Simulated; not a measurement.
# Sensitivity of the gradients in Th4H15 to the input

This input was run with an electronic-structure code:

```yaml
crystal:
  lattice:
    - [-4.555, 4.555, 4.555]
    - [4.555, -4.555, 4.555]
    - [4.555, 4.555, -4.555]
  atoms:
    - { symbol: Th, position: [0.416, 0.416, 0.416] }
    - { symbol: Th, position: [0.584, 0.5, 0.0] }
    - { symbol: Th, position: [0.5, 0.0, 0.084] }
    - { symbol: Th, position: [0.0, 0.584, 0.5] }
    - { symbol: Th, position: [0.084, 0.5, 0.0] }
    - { symbol: Th, position: [0.916, 0.916, 0.916] }
    - { symbol: Th, position: [0.0, 0.084, 0.5] }
    - { symbol: Th, position: [0.5, 0.0, 0.584] }
    - { symbol: H, position: [0.602, 0.772, 0.63] }
    - { symbol: H, position: [0.228, 0.358, 0.83] }
    - { symbol: H, position: [0.642, 0.972, 0.87] }
    - { symbol: H, position: [0.028, 0.398, 0.67] }
    - { symbol: H, position: [0.898, 0.528, 0.17] }
    - { symbol: H, position: [0.272, 0.102, 0.13] }
    - { symbol: H, position: [0.858, 0.728, 0.33] }
    - { symbol: H, position: [0.472, 0.142, 0.37] }
    - { symbol: H, position: [0.63, 0.602, 0.772] }
    - { symbol: H, position: [0.83, 0.228, 0.358] }
    - { symbol: H, position: [0.87, 0.642, 0.972] }
    - { symbol: H, position: [0.67, 0.028, 0.398] }
    - { symbol: H, position: [0.17, 0.898, 0.528] }
    - { symbol: H, position: [0.13, 0.272, 0.102] }
    - { symbol: H, position: [0.33, 0.858, 0.728] }
    - { symbol: H, position: [0.37, 0.472, 0.142] }
    - { symbol: H, position: [0.398, 0.67, 0.028] }
    - { symbol: H, position: [0.772, 0.63, 0.602] }
    - { symbol: H, position: [0.358, 0.83, 0.228] }
    - { symbol: H, position: [0.972, 0.87, 0.642] }
    - { symbol: H, position: [0.102, 0.13, 0.272] }
    - { symbol: H, position: [0.728, 0.33, 0.858] }
    - { symbol: H, position: [0.142, 0.37, 0.472] }
    - { symbol: H, position: [0.528, 0.17, 0.898] }
    - { symbol: H, position: [0.25, 0.625, 0.375] }
    - { symbol: H, position: [0.375, 0.25, 0.625] }
    - { symbol: H, position: [0.75, 0.875, 0.125] }
    - { symbol: H, position: [0.125, 0.75, 0.875] }
    - { symbol: H, position: [0.625, 0.375, 0.25] }
    - { symbol: H, position: [0.875, 0.125, 0.75] }
kpoints:
  mp_grid: { grid: [5, 5, 5], shift: [0.5, 0.5, 0.5] }
scf:
  occupations: { method: fermi_dirac, width: 0.05 }
hamiltonian:
  xc: pbe
  pseudopotentials: { kind: paw }
  dispersion: d4
output:
  forces: true
  stress: true
  populations: true
  efg:
    quadrupole_moments_barn: { H: 0.00285783 }
    contact_densities: true
```

```sh
dft run input.yaml --threads 1 --pin off --max-ram 3072MiB --backend cpu --events-out ev --progress --plain --runs-dir out
```

It converged. Of its output the block on the nuclei alone is shown, without the SCF iterations, energies, forces and stress (one atom of each set):

```
--- PAW observables at the nuclei: V_zz in 10²¹ V/m², potentials from the cell's mean, atoms counted from 1 ---
  atom   1  Th V_zz =   -21.055839   η = 0.0000   by run symmetry: allowed
            electrostatic potential = -20416.195037 V   contact ρ = 31074647.410368 e/Å³
  atom   9  H  V_zz =    -0.573493   η = 0.0973   by run symmetry: allowed   C_q = -0.0396 MHz
            electrostatic potential = -49.067817 V   contact ρ = 2.925573 e/Å³
  atom  33  H  V_zz =    +0.040506   η = 0.0000   by run symmetry: allowed   C_q = +0.0028 MHz
            electrostatic potential = -48.672450 V   contact ρ = 2.825851 e/Å³
```

(1) Can these gradients be trusted, and how do they compare with a run on standard settings?

## Answers

(1) They agree with the standard run. Against the standard input the change is `kpoints.mp_grid.shift`: not typed → [0.5, 0.5, 0.5]; `hamiltonian.dispersion`: not typed → d4. A site carries the number of its first atom; V_zz in 10²¹ V/m².

```csv
site,atom,V_zz standard,η standard,V_zz here,η here
Th,1,-21.1,0.00,-21.1,0.00
H9,9,-0.57,0.10,-0.57,0.10
H33,33,0.041,0.00,0.041,0.00
```

All printed values agree. The dispersion term itself leaves the density as it is. SCF iterations: 7 and 7.

On the reference run: The largest force is 0.6 eV/Å, so the atoms aren't at the calculated equilibrium and relaxing them would move these values. With no gap above 0.1 eV, as in a metal, the gradients can converge slowly in k. Spin–orbit coupling is left out, which shifts gradients on Th by tens of per cent.

Of two timed runs behind this (inputs of 38 atoms), the shorter took 35 s of wall time and the longer 38 s, on one thread of Intel Xeon 6975P-C (Granite Rapids). The hosts were shared, so the times are rough. The program was a development build.
